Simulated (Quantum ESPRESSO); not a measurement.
A calculation with Quantum ESPRESSO 7.5 of CrN (native input, structure typed inline):

pw.in

```
&CONTROL
  calculation = 'scf'
  prefix = 'pwscf'
  outdir = './tmp'
  pseudo_dir = './pseudo'
  tprnfor = .true.
  tstress = .true.
  disk_io = 'low'
/
&SYSTEM
  ibrav = 0
  nat = 2
  ntyp = 2
  ecutwfc = 45
  ecutrho = 360
  nbnd = 19
  occupations = 'smearing'
  smearing = 'fd'
  degauss = 0.00367493
  nspin = 2
  starting_magnetization(1) = 0.2143
  starting_magnetization(2) = 0
/
&ELECTRONS
  conv_thr = 4d-10
  electron_maxstep = 120
  mixing_beta = 0.3
/
ATOMIC_SPECIES
Cr    51.9961 cr_pbesol_v1.5.uspp.F.UPF
N     14.0070 n_pbesol_v1.2.uspp.F.UPF
CELL_PARAMETERS angstrom
   0.0000000000    2.1998582200    2.1998582200
   2.1998582200    0.0000000000    2.1998582200
   2.1998582200    2.1998582200    0.0000000000
ATOMIC_POSITIONS crystal
Cr     0.7500000000    0.7500000000    0.7500000000
N      0.0000000000    0.0000000000    0.0000000000
K_POINTS automatic
10 10 10 0 0 0
```

File pp_density.in:

```
&INPUTPP
  prefix = 'pwscf'
  outdir = './tmp'
  filplot = 'density.dat'
  plot_num = 0
/
&PLOT
  nfile = 1
  filepp(1) = 'density.dat'
  iflag = 3
  output_format = 6
  fileout = 'density.cube'
/
```

pp_potential.in

```
&INPUTPP
  prefix = 'pwscf'
  outdir = './tmp'
  filplot = 'potential.dat'
  plot_num = 11
/
&PLOT
  nfile = 1
  filepp(1) = 'potential.dat'
  iflag = 3
  output_format = 6
  fileout = 'potential.cube'
/
```

pp_spin.in

```
&INPUTPP
  prefix = 'pwscf'
  outdir = './tmp'
  filplot = 'spin.dat'
  plot_num = 6
/
&PLOT
  nfile = 1
  filepp(1) = 'spin.dat'
  iflag = 3
  output_format = 6
  fileout = 'spin.cube'
/
```

Potentials or basis: GBRV 1.5 PBEsol.

The run is started by

```bash
$ OMP_NUM_THREADS=1 mpirun -n 2 pw.x -nk 2 -in pw.in > pw.out
$ OMP_NUM_THREADS=1 mpirun -n 1 pp.x -in pp_density.in > pp_density.out
$ OMP_NUM_THREADS=1 mpirun -n 1 pp.x -in pp_potential.in > pp_potential.out
$ OMP_NUM_THREADS=1 mpirun -n 1 pp.x -in pp_spin.in > pp_spin.out
```

The cell comes from a database or a generator and needn't be the stable form of this composition.

Write the same calculation in another form: ASE script, structure from a P1 CIF.

As run:

Contents of run.py:

```python
import numpy as np
from ase.calculators.espresso import Espresso, EspressoProfile
from ase.io import read

atoms = read('CrN.cif')
atoms.set_initial_magnetic_moments([3.0, 0.0])

input_data = {
    'control': {'calculation': 'scf', 'prefix': 'pwscf', 'outdir': './tmp', 'tprnfor': True, 'tstress': True, 'disk_io': 'nowf'},
    'system': {'ecutwfc': 45.0, 'ecutrho': 360.0, 'nbnd': 19, 'occupations': 'smearing', 'smearing': 'fd', 'degauss': 0.00367493, 'nspin': 2},
    'electrons': {'conv_thr': 4e-10, 'electron_maxstep': 120, 'mixing_beta': 0.3},
}
pseudopotentials = {'Cr': 'cr_pbesol_v1.5.uspp.F.UPF', 'N': 'n_pbesol_v1.2.uspp.F.UPF'}
profile = EspressoProfile(command='mpirun -n 2 pw.x -nk 2', pseudo_dir='pseudo')
dft = Espresso(profile=profile, input_data=input_data, pseudopotentials=pseudopotentials, kpts=(10, 10, 10), koffset=(0, 0, 0))
atoms.calc = dft

print(f'energy {atoms.get_potential_energy():.8f} eV')
print('forces (eV/A)')
print(np.round(atoms.get_forces(), 6))
print('stress (eV/A^3, Voigt)')
print(np.round(atoms.get_stress(), 8))
print(f'Fermi level {dft.get_fermi_level():.4f} eV')
```

The input CrN.cif:

```cif
data_CrN
_cell_length_a 3.11106933
_cell_length_b 3.11106933
_cell_length_c 3.11106933
_cell_angle_alpha 60.00000000
_cell_angle_beta 60.00000000
_cell_angle_gamma 60.00000000
_space_group_name_H-M_alt 'P1'
_space_group_name_Hall 'P 1'
_space_group_IT_number 1
loop_
_space_group_symop_operation_xyz
'x,y,z'
loop_
_atom_site_label
_atom_site_type_symbol
_atom_site_symmetry_multiplicity
_atom_site_Wyckoff_symbol
_atom_site_fract_x
_atom_site_fract_y
_atom_site_fract_z
_atom_site_occupancy
Cr1 Cr 1 a 0.7500000000 0.7500000000 0.7500000000 1
N1 N 1 a 0.0000000000 0.0000000000 0.0000000000 1
```

Potentials or basis: GBRV 1.5 PBEsol.

Run with:

```bash
$ OMP_NUM_THREADS=1 python run.py
```

Both were run:

|  | native input, structure typed inline | ASE script, structure from a P1 CIF |
| --- | --- | --- |
| Pressure | -9.2 GPa | -9.2 GPa |
| Band gap on the k mesh | none (metal or under the smearing width) | none (metal or under the smearing width) |
| Net moment | 1.90 μB per cell | 1.90 μB per cell |
| Absolute moment | 2.12 μB per cell | 2.12 μB per cell |
| Site moments | Cr +1.59; N -0.10 μB | Cr +1.59; N -0.10 μB |
| Valence electrons inside the program's atomic spheres | Cr 10.74; N 4.11 | Cr 10.74; N 4.11 |

Keys that steer only the numerical path or the files written may differ.

Caveat: a cell with one magnetic atom can't hold antiferromagnetic order, which such compounds often take.

Cost: of two timed runs behind this (PBEsol single point; inputs of 2 atoms), the shorter needed 20 s of wall time and the longer 32 s, on 2 MPI ranks of Intel Xeon Platinum 8259CL (Skylake/Cascade Lake). The hosts were shared with other jobs, which can slow a run.
